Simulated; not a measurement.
## BAs with Be replacing B: Gradients around a point defect

Defect: Be replacing B, cell charge -1, 54 atoms; a supercell of BAs (zinc blende type, F-43m) built from an entry of the Crystallography Open Database (COD), with the ions relaxed around the defect (PBE).

```
Be B As
1.0
     0.00000    7.16550    7.16550
     7.16550    0.00000    7.16550
     7.16550    7.16550    0.00000
Be B As
1 26 27
Direct
  0.00000 0.00000 0.00000
  0.00110 0.00110 0.33322
  0.00110 0.00110 0.66458
  0.00110 0.33322 0.00110
  0.00051 0.33316 0.33316
  0.00110 0.33322 0.66458
  0.00110 0.66458 0.00110
  0.00110 0.66458 0.33322
  0.00068 0.66644 0.66644
  0.33322 0.00110 0.00110
  0.33316 0.00051 0.33316
  0.33322 0.00110 0.66458
  0.33316 0.33316 0.00051
  0.33316 0.33316 0.33316
  0.33324 0.33324 0.66676
  0.33322 0.66458 0.00110
  0.33324 0.66676 0.33324
  0.33324 0.66676 0.66676
  0.66458 0.00110 0.00110
  0.66458 0.00110 0.33322
  0.66644 0.00068 0.66644
  0.66458 0.33322 0.00110
  0.66676 0.33324 0.33324
  0.66676 0.33324 0.66676
  0.66644 0.66644 0.00068
  0.66676 0.66676 0.33324
  0.66644 0.66644 0.66644
  0.08505 0.08505 0.08505
  0.08272 0.08272 0.41728
  0.08505 0.08505 0.74484
  0.08272 0.41728 0.08272
  0.08272 0.41728 0.41728
  0.08308 0.41600 0.75046
  0.08505 0.74484 0.08505
  0.08308 0.75046 0.41600
  0.08308 0.75046 0.75046
  0.41728 0.08272 0.08272
  0.41728 0.08272 0.41728
  0.41600 0.08308 0.75046
  0.41728 0.41728 0.08272
  0.41660 0.41660 0.41660
  0.41660 0.41660 0.75021
  0.41600 0.75046 0.08308
  0.41660 0.75021 0.41660
  0.41600 0.75046 0.75046
  0.74484 0.08505 0.08505
  0.75046 0.08308 0.41600
  0.75046 0.08308 0.75046
  0.75046 0.41600 0.08308
  0.75021 0.41660 0.41660
  0.75046 0.41600 0.75046
  0.75046 0.75046 0.08308
  0.75046 0.75046 0.41600
  0.75000 0.75000 0.75000
```

Atoms are numbered from 1 in the order listed; like atoms form one site, named after its first atom.

The defect sits at fractional position (0.0000, 0.0000, 0.0000).

Computed with an electronic-structure code: DFT, PBE, plane waves and PAW, scalar-relativistic, 420 eV cutoff, Γ-centred 2×2×2 k-points, Fermi–Dirac smearing 0.01 eV, cell charge -1.

Conventions: |V_zz| ≥ |V_yy| ≥ |V_xx|, η = (V_xx − V_yy)/V_zz, C_Q = eQV_zz/h.

Moments used: Q(9Be) = 52.88 mb; Q(75As) = 311.0 mb; Q(11B) = 40.59 mb.

Task: List the sites by distance from the defect with their parameters.

Result: The run is not spin-polarised.

```csv
site,atoms alike,distance (Å),V_zz (10²¹ V/m²),η,C_Q (MHz)
Be,1,0.00,0.00,–,0
As28,4,2.11,-15.45,0.00,-116
B2,12,3.39,-0.26,0.54,-0.250
As33,12,3.95,0.60,0.62,4.53
B15,6,4.78,0.032,0.97,0.031
As29,6,5.20,-2.13,0.93,-16.0
B5,8,5.85,0.046,0.00,0.045
As54,1,6.21,0.00,–,0
```

The nearest sites are listed, then the nearest (where missing) and the farthest of each element: 8 of 9 sites, with |V_zz| up to 0.22 on the others.

In the pure host every site is cubic and has no gradient, so all of these come from the defect and its images; values under about 0.05 can also be noise of the relaxation.

The impurity has 4 As at 2.11 Å.

The defect repeats with the cell of 54 atoms, so it feels its images. As29, B5 and As54 lie about as near to a second image as to the first, so V_zz and η there (zeros too) aren't those beside a lone defect. The relaxation keeps the site symmetry -43m of the start, so the impurity can't leave its site; a start off the site could end lower. A uniform background compensates the cell's charge. Where η is near 1 the sign of V_zz means little.

Time and hardware: the run behind this (54 atoms in its input) took 3.3 min of wall time on one thread of Arm Neoverse V1, with a peak memory of 1.8 GiB. Launch command: `dft run input.yaml --threads 1 --pin off --max-ram 3072MiB --backend cpu --events-out ev --progress --plain --runs-dir out`. The machine was shared, so the time is rough. The program was a development build.
